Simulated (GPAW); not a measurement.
MoSe2:

```xyz
6
Lattice="3.2880 0.0000 0.0000 -1.6440 2.8475 0.0000 0.0000 0.0000 12.9000" Properties=species:S:1:pos:R:3 pbc="T T T"
Mo    1.6440    0.9492    9.6750
Mo    0.0000    1.8983    3.2250
Se    1.6440    0.9492    4.8375
Se    0.0000    1.8983   11.2875
Se    1.6440    0.9492    1.6125
Se    0.0000    1.8983    8.0625
```

```yaml
Program: GPAW 26.7.0
Task: relaxation of cell and atoms
Functional: BLYP
Dispersion: D3(BJ)
Potentials_or_basis: PAW data sets generated in the run's folder for this functional
Cutoff: 600 eV
Basis: pw
k_mesh: 6 × 6 × 2
Occupations: fermi-dirac, width 0.05 eV
Spin: no spin polarisation
```

At the start: pressure 5.9 GPa; volume 20.13 Å³/atom.

Question: Where does the relaxation end?

Answer: Over 12 steps the energy falls by 41.3 meV/atom and the volume is 19.69 Å³/atom (-2.2 %); space group P6_3/mmc (No. 194, to 0.05 Å).

Step by step:
| step | energy change (eV) | largest force (eV/Å) | pressure (GPa) | volume (Å³) |
| --- | --- | --- | --- | --- |
| 1 | 0.0000 | 1.4217 | 5.92 | 120.78 |
| 2 | -0.1150 | 0.9208 | 3.40 | 121.42 |
| 3 | -0.1990 | 0.1258 | -0.57 | 122.45 |
| 4 | -0.2013 | 0.0548 | -0.90 | 122.45 |
| 5 | -0.2063 | 0.0464 | -1.33 | 122.25 |
| 6 | -0.2162 | 0.1705 | -1.74 | 121.52 |
| 7 | -0.2309 | 0.2696 | -1.73 | 119.92 |
| 8 | -0.2417 | 0.2251 | -0.99 | 118.41 |
| 9 | -0.2471 | 0.0745 | -0.09 | 117.79 |
| 10 | -0.2478 | 0.0050 | 0.17 | 117.86 |
| 11 | -0.2478 | 0.0032 | 0.16 | 117.89 |
| 12 | -0.2480 | 0.0107 | 0.07 | 118.12 |

Final structure:
```yaml
crystal:
  lattice:
    - [3.30512, 0.00000, 0.00000]
    - [-1.65256, 2.86232, 0.00000]
    - [0.00000, 0.00000, 12.48614]
  atoms:
    - { symbol: Mo, position: [0.66667, 0.33333, 0.75000] }
    - { symbol: Mo, position: [0.33333, 0.66667, 0.25000] }
    - { symbol: Se, position: [0.66667, 0.33333, 0.38404] }
    - { symbol: Se, position: [0.33333, 0.66667, 0.88404] }
    - { symbol: Se, position: [0.66667, 0.33333, 0.11596] }
    - { symbol: Se, position: [0.33333, 0.66667, 0.61596] }
```

Caveat: the k mesh is coarse; the real-space grid changes only in steps as the cell moves.

The BLYP+D3(BJ) cell relaxation behind this (6 atoms in its input) took 3.8 min of wall time on one thread of Intel Xeon 6975P-C (Granite Rapids). The host was shared with other jobs, which can slow a run.
